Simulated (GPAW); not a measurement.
# GaBi (F-43m) in GPAW: single point with PBE

Aim: the single point of GaBi with PBE.

Program: GPAW 26.7.0. These are calculated values, not measurements. Logs are shortened: lines on timing, memory, paths and dates and some standing lists are left out, and cuts for length are marked. The log counts tension as positive stress, the text compression.

### 1 The crystal as given

It takes space group F-43m (No. 216, cubic). Conventional cell: a = 6.365 Å, b = 6.365 Å, c = 6.365 Å, α = 90.00°, β = 90.00°, γ = 90.00°. Bi (site symmetry -43m) has 4 Ga at 2.76 Å as nearest neighbours. Ga (site symmetry -43m) has 4 Bi at 2.76 Å as nearest neighbours.

The cell comes from a database or a generator and needn't be the stable form of this composition.

### 2 Single point, PBE

File GaBi.xyz:

```xyz
2
Lattice="0.0000000000 3.1826642500 3.1826642500 3.1826642500 0.0000000000 3.1826642500 3.1826642500 3.1826642500 0.0000000000" Properties=species:S:1:pos:R:3 pbc="T T T"
Bi     0.0000000000      0.0000000000      0.0000000000
Ga     4.7739963750      4.7739963750      4.7739963750
```

Potentials or basis: GPAW PAW data sets (gpaw-data 1.2.1), pw.

The run is started by

```console
> OMP_NUM_THREADS=1 gpaw run GaBi.xyz -p 'mode=PW(600),xc=PBE,kpts={size:(7,7,7),gamma:True},occupations={name:fermi-dirac,width:0.05},nbands=18,convergence={density:1e-05,energy:1e-05},maxiter=150,txt=gpaw.txt' --properties efs -w gs.gpw
```

The program printed:

```text
__  _  _
 | _ |_)|_||  |
 |__||  | ||/\| - 26.7.0

Input parameters:
  mode=PW(ecut=600.0),
  convergence={'density': 1e-05, 'energy': 1e-05},
  kpts=MonkhorstPack(size=[7, 7, 7], gamma=True),
  maxiter=150,
  nbands=18,
  occupations=Occupations(name='fermi-dirac', width=0.05),
  xc=XC(name='PBE')

Diagonalizing LCAO Hamiltonian
Converting LCAO to pw mode

                      Ga

       Bi

Atoms  # Å, Bohr magnetons
|   | symbol |        x |        y |        z |    initial magnetic moments |
|---|--------|----------|----------|----------|-----------------------------|
| 0 |     Bi | 0.000000 | 0.000000 | 0.000000 | ( 0.0000,  0.0000,  0.0000) |
| 1 |     Ga | 4.773996 | 4.773996 | 4.773996 | ( 0.0000,  0.0000,  0.0000) |

Unit cell  # Å
| periodic |        x |        y |        z |  lengths |    angles |
|----------|----------|----------|----------|----------|-----------|
|      yes | 0.000000 | 3.182664 | 3.182664 | 4.500967 | 60.000000 |
|      yes | 3.182664 | 0.000000 | 3.182664 | 4.500967 | 60.000000 |
|      yes | 3.182664 | 3.182664 | 0.000000 | 4.500967 | 60.000000 |

Number of symmetries: 24
Symmetry operations  # r_c * U_cc + t_c -> r_c
|    | kind |            matrix            |
|----|------|------------------------------|
|  0 |  E   |  1, 0, 0,  0, 1, 0,  0, 0, 1 |
|  1 |  σ   |  1, 0, 0,  0, 0, 1,  0, 1, 0 |
|  2 |  σ   |  1, 0,-1,  0, 1,-1,  0, 0,-1 |
|  3 |  C3  |  1, 0,-1,  0, 0,-1,  0, 1,-1 |
|  4 |  C3  |  1,-1, 0,  0,-1, 1,  0,-1, 0 |
|  5 |  σ   |  1,-1, 0,  0,-1, 0,  0,-1, 1 |
|  6 |  σ   |  0, 1, 0,  1, 0, 0,  0, 0, 1 |
|  7 |  C3  |  0, 1, 0,  0, 0, 1,  1, 0, 0 |
|  8 |  C2  |  0, 1,-1,  1, 0,-1,  0, 0,-1 |
|  9 |  S4  |  0, 1,-1,  0, 0,-1,  1, 0,-1 |
| 10 |  C3  |  0, 0, 1,  1, 0, 0,  0, 1, 0 |
| 11 |  σ   |  0, 0, 1,  0, 1, 0,  1, 0, 0 |
| 12 |  S4  |  0, 0,-1,  1, 0,-1,  0, 1,-1 |
| 13 |  C3  |  0, 0,-1,  0, 1,-1,  1, 0,-1 |
| 14 |  S4  |  0,-1, 1,  1,-1, 0,  0,-1, 0 |
| 15 |  C2  |  0,-1, 1,  0,-1, 0,  1,-1, 0 |
| 16 |  C3  |  0,-1, 0,  1,-1, 0,  0,-1, 1 |
| 17 |  S4  |  0,-1, 0,  0,-1, 1,  1,-1, 0 |
| 18 |  S4  | -1, 1, 0, -1, 0, 1, -1, 0, 0 |
| 19 |  C3  | -1, 1, 0, -1, 0, 0, -1, 0, 1 |
| 20 |  C3  | -1, 0, 1, -1, 1, 0, -1, 0, 0 |
| 21 |  S4  | -1, 0, 1, -1, 0, 0, -1, 1, 0 |
| 22 |  σ   | -1, 0, 0, -1, 1, 0, -1, 0, 1 |
| 23 |  C2  | -1, 0, 0, -1, 0, 1, -1, 1, 0 |

BZ-sampling:
  Number of BZ points: 343
  Number of IBZ points: 20

  Monkhorst-Pack size: [7, 7, 7]
  Monkhorst-Pack shift: [0, 0, 0]

K-points  # in reciprocal-cell coordinates
|     |                                coordinates |     weight |
|-----|--------------------------------------------|------------|
|   0 | (  0.00000000,   0.00000000,   0.00000000) | 0.00291545 |
|   1 | (  0.14285714,   0.14285714,   0.00000000) | 0.01749271 |
|   2 | (  0.14285714,   0.14285714,   0.14285714) | 0.02332362 |
|   3 | (  0.28571429,   0.14285714,   0.14285714) | 0.03498542 |
|   4 | (  0.28571429,   0.28571429,   0.00000000) | 0.01749271 |
|   5 | (  0.28571429,   0.28571429,   0.14285714) | 0.06997085 |
|   6 | (  0.28571429,   0.28571429,   0.28571429) | 0.02332362 |
|   7 | (  0.42857143,  -0.28571429,  -0.28571429) | 0.03498542 |
|   8 | (  0.42857143,   0.28571429,  -0.42857143) | 0.13994169 |
|   9 | (  0.42857143,   0.28571429,  -0.28571429) | 0.06997085 |
| ... |                                            |            |
|  19 | (  0.42857143,   0.42857143,   0.42857143) | 0.02332362 |

Plane wave coefficients: 2170
Cutoff: 600.0 eV

Spin-components: 1 (collinear spins)
Bands:           18
Projectors:      11
Spin-degeneracy: 2
Datatype:        complex128

Parallelization:
  kpt:    1
  domain: 1
  band:   1

Density:
  Valence electrons: 18.0
  Components: 1
  Grid points: [27 27 27]
  Charge: 0.0  # |e|

Potential:
  Grid points: [27 27 27]

species:
  Bi:
    name:    Bismuth
    Z:       83.0
    valence: 15
    core:    68
    charge:  0.0  # [|e|]
    compensation charges:
      type: gauss
      rc: 0.38  # [Å]
      lmax: 2
    cutoffs:
      filter: 2.23  # [Å]
      core: 2.33  # [Å]
    projectors
    | kind |    occ | energy [eV] | rcut [Å] |
    |------|--------|-------------|----------|
    |   6s |  2.000 |     -14.385 |    1.286 |
    |   6p |  3.000 |      -4.580 |    1.275 |
    |   5d | 10.000 |     -27.119 |    1.349 |
    |    s |        |      12.827 |    1.286 |
    |    p |        |      22.631 |    1.275 |
    |    d |        |       0.093 |    1.349 |

    Using partial waves for Bi as LCAO basis

  Ga:
    name:    Gallium
    Z:       31.0
    valence: 3
    core:    28
    charge:  0.0  # [|e|]
    compensation charges:
      type: gauss
      rc: 0.37  # [Å]
      lmax: 2
    cutoffs:
      filter: 2.06  # [Å]
      core: 4.17  # [Å]
    projectors
    | kind |    occ | energy [eV] | rcut [Å] |
    |------|--------|-------------|----------|
    |   4s |  2.000 |      -8.945 |    1.164 |
    |   4p |  1.000 |      -2.580 |    1.164 |
    |    s |        |      18.266 |    1.164 |
    |    p |        |      24.631 |    1.164 |
    |    d |        |       0.000 |    1.164 |

    Using partial waves for Ga as LCAO basis

Reference energy: -637733.054482  # eV

eigensolver:
  PPCG
  Converge bands: occupied
  niter=2

density mixing:
  MSR1-Mixer
  Pratt-step length: 0.05
  Maximum mixing coefficient: 0.75
  Old densities: 10
  SVD Regularization: 0.005
  Good broyden scale: 1.0
  Trust region scale: 1.0
  Backstep threshold: 4.0
  History deletion threshold: 6.0
  Fourier metric: weight=20.0, sigma=0.015

occupation numbers:
  Fermi-Dirac:
    width: 0.0500  # eV

poisson solver:
  ecut: 4800.0  # eV

xc functional:
  name: PBE with 2 nearest neighbor stencil

convergence criteria:
- Maximum integral of absolute [dens]ity change: 1e-05 electrons / valence electron
- Maximum [total energy] change in last 3 cyles: 1e-05 eV / valence electron
- Maximum integral of absolute [eigenst]ate change: 4e-08 eV^2 / valence electron
maximum number of iterations: 150

SCF iterations
|iter     | |      energy | eigst |  dens |
|---------|-|-------------|-------|-------|
|iter:   1| |   -7.574561 | -0.40 |       |
|iter:   2| |   -7.579826 | -2.37 | -1.34 |
|iter:   3| |   -7.581240 | -2.77 | -1.37 |
|iter:   4| |   -7.588143 | -3.11 | -1.87 |
|iter:   5| |   -7.589587 | -3.85 | -2.56 |
|iter:   6| |   -7.589642 | -5.19 | -3.62 |
|iter:   7| |   -7.589648c| -6.23 | -4.01 |
|iter:   8| |   -7.589650c| -6.52 | -4.32 |
|iter:   9| |   -7.589650c| -8.53c| -4.82 |
|iter:  10| |   -7.589650c| -8.23c| -5.45c|

Converged in 10 steps
Energy contributions relative to reference atoms: (reference = -637733.054482)

Energy contributions:
  Kinetic:          24.296854
  Coulomb:         -21.283810
  Zero:             -1.468956
  External:          0.000000
  Xc:               -9.131380
  Entropy:          -0.004717
  Spinorbit:         0.000000
  ----------------------------
  Free energy:      -7.592009
  Extrapolated:     -7.589650

dipole moment: (-22.102658, -22.102658, -22.102658)  # |e|*Ang

Fermi level: 4.355
Eigenvalues  # (at kpt = [0.000, 0.000, 0.000])
| band index |      eig [eV] | occ [0-2] |
|------------|---------------|-----------|
|          0 |       -18.273 |     2.000 |
|          1 |       -18.273 |     2.000 |
|          2 |       -18.273 |     2.000 |
|          3 |       -18.242 |     2.000 |
|          4 |       -18.242 |     2.000 |
|          5 |        -7.556 |     2.000 |
|          6 |         2.819 |     2.000 |
|          7 |         4.593 |     0.017 |
|          8 |         4.593 |     0.017 |
|          9 |         4.593 |     0.017 |
|         10 |         7.285 |     0.000 |
|         11 |         7.285 |     0.000 |
|         12 |         7.285 |     0.000 |
|         13 |         9.568 |     0.000 |
|         14 |        13.269 |     0.000 |
|        ... |               |           |
|         17 |        13.500 |     0.000 |

No gap
No difference between direct/indirect transitions

Forces  # eV/Ang
|        x |        y |        z |
|----------|----------|----------|
|  0.00000 |  0.00000 | -0.00000 |  # Bi   0
| -0.00000 | -0.00000 | -0.00000 |  # Ga   1

Stress tensor  # eV/Ang^3
|         x |         y |         z |
|-----------|-----------|-----------|
| -0.009263 | -0.000000 | -0.000000 |
| -0.000000 | -0.009263 |  0.000000 |
| -0.000000 |  0.000000 | -0.009263 |

# Writing to gs.gpw (mode='')
```

Wall time 20 s (1 thread of Intel Xeon Platinum 8488C (Sapphire Rapids), shared host); peak memory 0.17 GiB.

Results:

| Quantity | Value |
| --- | --- |
| Free energy | -7.5920 eV |
| Pressure | 1.5 GPa |
| Band gap on the k mesh | none (metal or under the smearing width) |

Levels at points of the mesh, in eV from the Fermi level:
| k point | band 7 | band 8 | band 9 | band 10 | band 11 | band 12 |
| --- | --- | --- | --- | --- | --- | --- |
| (0.00, 0.00, 0.00) | -1.54 | 0.24 | 0.24 | 0.24 | 2.93 | 2.93 |

Caveat: spin-orbit coupling is left out, which moves the levels of the heavy elements.
